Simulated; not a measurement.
Charge transition levels of the Mn on the Si site in SiC, term by term

The calculation used DFT PBE, scalar-relativistic, plane waves, PAW. Settings: 420 eV cutoff, 2×2×2 k-mesh, Gaussian smearing of 0.01 eV, collinear spin.

Host crystal, relaxed:

```cif
data_structure
_symmetry_space_group_name_H-M 'P 1'
_symmetry_Int_Tables_number 1
_cell_length_a 3.0941
_cell_length_b 3.0941
_cell_length_c 10.1293
_cell_angle_alpha 90.000
_cell_angle_beta 90.000
_cell_angle_gamma 120.000
_cell_volume 83.98
loop_
_atom_site_label
_atom_site_type_symbol
_atom_site_fract_x
_atom_site_fract_y
_atom_site_fract_z
_atom_site_occupancy
Si1 Si 0.66667 0.33333 0.93784 1
Si2 Si 0.33333 0.66667 0.43784 1
Si3 Si 0.00000 0.00000 0.68790 1
Si4 Si 0.00000 0.00000 0.18790 1
C1 C 0.66667 0.33333 0.74981 1
C2 C 0.33333 0.66667 0.24981 1
C3 C 0.00000 0.00000 0.50045 1
C4 C 0.00000 0.00000 0.00045 1
```

The Mn on the Si site was set at (0.667, 0.333, 0.938) of the host cell, in a supercell of 32 sites (336 Å³), relaxed at fixed cell in each charge q. The host's Kohn–Sham gap is 2.22 eV and its static dielectric constant 10.6 (mean). For each charge: the supercell's free energy over the neutral one with q electrons exchanged at the valence band top, F(q) − F(0) + qE_v; the image-charge term; and the term that aligns the potential far from the defect with the host's.

| q | F(q) − F(0) + qE_v (eV) | image charge (eV) | alignment (eV) |
| --- | --- | --- | --- |
| +1 | -0.875 | 0.250 | 0.155 |
| 0 | 0.000 | 0.000 | 0.000 |
| -1 | 1.609 | 0.250 | -0.232 |

Question: Add the terms and find the levels between neighbouring charges, ε(q/q′) = [A(q′) − A(q)]/(q − q′), with and without the two corrections.

Answer: A(q): -0.470 eV for +1, 0.000 eV for 0, 1.628 eV for -1.
```json
{"level": "(+1/0)", "corrected (eV over E_v)": "0.47", "uncorrected (eV)": "0.88"}
{"level": "(0/-1)", "corrected (eV over E_v)": "1.63", "uncorrected (eV)": "1.61"}
```

As a check, a point charge in a simple cubic cell of this volume has q²αe²/(2εL) = 0.278 q² eV (e² = 14.40 eV Å, α = 2.837, L = 6.95 Å); the shape of the real cell and the anisotropy of ε can change it somewhat. The term grows as q², so it pushes donor levels down and acceptor levels up. The program doubts the alignment for q = -1, so levels beside it are uncertain by about that term.

Question: Which of these charges is lowest with the Fermi level at the valence band top, at mid-gap and at the conduction band bottom?

Answer: The line A(q) + qE_F that lies lowest gives the charge: +1 at E_F = 0.00 eV, 0 at E_F = 1.11 eV, -1 at E_F = 2.22 eV. In charge -1 the cell has partly filled levels, from a carrier spread over the host's bands, a defect level that the small cell broadens into a band, or a degenerate defect level that the symmetric start can't split, so the levels beside it are doubtful. Charges beyond those computed could lie lower near the band edges.

Question: The neutral defect forms at 2.58 eV with atoms taken from and returned to the elements. What are the formation energies at those three Fermi levels, and what share of sites would hold the defect at 1200 K with E_F at mid-gap, if the host still stood at that temperature?

Answer: E_f = E_f(0) + A(q) + qE_F = 2.11, 2.58, 1.98 eV. In the dilute limit the share is exp(−E_f/k_BT) = exp(−2.576/0.1034) = 1.5×10⁻¹¹, leaving out degeneracy and vibrational entropy. Both elements stand at their elemental potentials, a limit that the host or competing compounds often put out of reach. The small cell and the narrow Kohn–Sham gap leave errors of tenths of an eV or more, which change the share by orders of magnitude.

Cost: 7 of the runs behind this (inputs of 2 to 32 atoms) needed 1.4 to 96 s of wall time each (median 19 s), on 1 to 10 threads of various Intel Xeon processors (where recorded). For example: PBE single point, 1.5 s on 4 threads; PBE relaxation (3 runs), 19 to 23 s each on 4 threads. Launch command of the longest: `dft run input.yaml --threads 10 --pin off --max-ram 40960MiB --backend cpu --events-out ev --progress --plain --runs-dir out`. This isn't a like-for-like benchmark. Some machines were shared, so the times are rough. The program was a development build.
